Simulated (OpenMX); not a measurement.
Runs of OpenMX 3.8.5 on Mg2Ge. Symmetry: Fm-3m, No. 225, cubic system. Conventional cell: a = 6.378 Å, b = 6.378 Å, c = 6.378 Å, α = 90.00°, β = 90.00°, γ = 90.00°. Ge (site symmetry m-3m) is surrounded by 8 Mg at 2.76 Å. Around Mg (site symmetry -43m) lie 4 Ge at 2.76 Å. 

| task | spin | cell | SCF threshold | gap on the mesh (eV) | pressure (GPa) |
| --- | --- | --- | --- | --- | --- |
| band structure | non-collinear, zero start, SOC | Fm-3m, 21.62 Å³/atom | 1e-07 Ha | 0.35 | - |
| single point | off | I4/mmm, 19.93 Å³/atom | 1e-08 Ha | 0.24 | 7.5 |
| single point | off | I4/mmm, 23.39 Å³/atom | 1e-08 Ha | (b) | (c) |
| single point | off | I4/mmm, 20.76 Å³/atom | 1e-08 Ha | 0.33 | 4.5 |
| single point | off | Fm-3m, 21.62 Å³/atom | 1e-08 Ha | (a) | 2.0 |

Alike in all rows: level PBE; potentials or basis OpenMX 2013 PBE set, Ge7.0-s3p2d2, Mg7.0-s3p2d1, grid cutoff 500 Ry; k mesh 5 × 5 × 5; smearing fermi-dirac 0.05 eV.

Question: Fill in the values left out.

Answer: (a) 0.41; (b) 0.07; (c) -1.9.

Caveats: the basis of atomic orbitals isn't converged, which shifts pressures, moduli and gaps; an odd mesh through Γ misses points on the zone boundary, where band edges often lie (some runs); total energies with and without spin-orbit coupling shouldn't be compared in this program (some runs); the mesh misses the band edges, which the band path finds closer together (some runs).

A k mesh can miss the band edges, and rows without SOC leave out spin-orbit coupling on Ge.

Wall time of the runs with 3 atoms in the input: PBE single point (4 runs), 58 to 65 s each on one thread of Arm Neoverse V2; PBE band structure with spin-orbit coupling, 2.9 min on one thread of Arm Neoverse V1. Launch command: `openmx Mg2Ge.dat -nt 1 > Mg2Ge.std`. Each time covers all that its run computed. The hosts were shared, so the times are rough.
